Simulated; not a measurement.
## CsB3H8 — electrostatic potentials at the B nuclei

Cell: a Materials Project structure (computed, not necessarily an observed phase).

Space group Ama2 (No. 40); a = 9.4976, b = 8.8734, c = 7.6175 Å.

```
site  Wyckoff  site symmetry       x       y       z
  Cs       4b            m..  0.7500  0.6746  0.5014
  B3       8c              1  0.8446  0.2761  0.4964
  B7       4b            m..  0.7500  0.1052  0.4999
  H9       8c              1  0.6124  0.3359  0.6297
 H13       8c              1  0.6125  0.3300  0.3599
 H17       4b            m..  0.7500  0.0298  0.3678
 H19       4b            m..  0.7500  0.0318  0.6347
 H21       8c              1  0.5994  0.1466  0.4996
```

One atom of each set is listed; the run and its k-mesh use a cell of 24 atoms with edges of 9.50, 5.85, 5.85 Å.

Method: Kohn–Sham DFT, PBE, plane waves and PAW, scalar-relativistic, 420 eV cutoff, Γ-centred 4×5×5 k-points, Fermi–Dirac smearing 0.05 eV.

The potential at a nucleus is that of all electrons and the other nuclei. A higher potential binds the core electrons more strongly, so differences between sites of one element are the initial-state part of core-level shifts.

Problem. Rank the B sites by the potential at the nucleus, lowest first, and give each against the lowest.
A. B3: 3 H at 1.21–1.27 Å, 2 B at 1.76–1.80 Å
B. B7: 4 H at 1.21–1.48 Å, 2 B at 1.76 Å

Solution. A (0.00 V), B (1.10 V).

Timing: the run behind this (24 atoms in its input) took 50 s of wall time on one thread of Arm Neoverse V2. Launch command: `dft run input.yaml --threads 1 --pin off --max-ram 2560MiB --backend cpu --events-out ev --progress --plain --runs-dir out`. The host was shared, and the program was a development build.
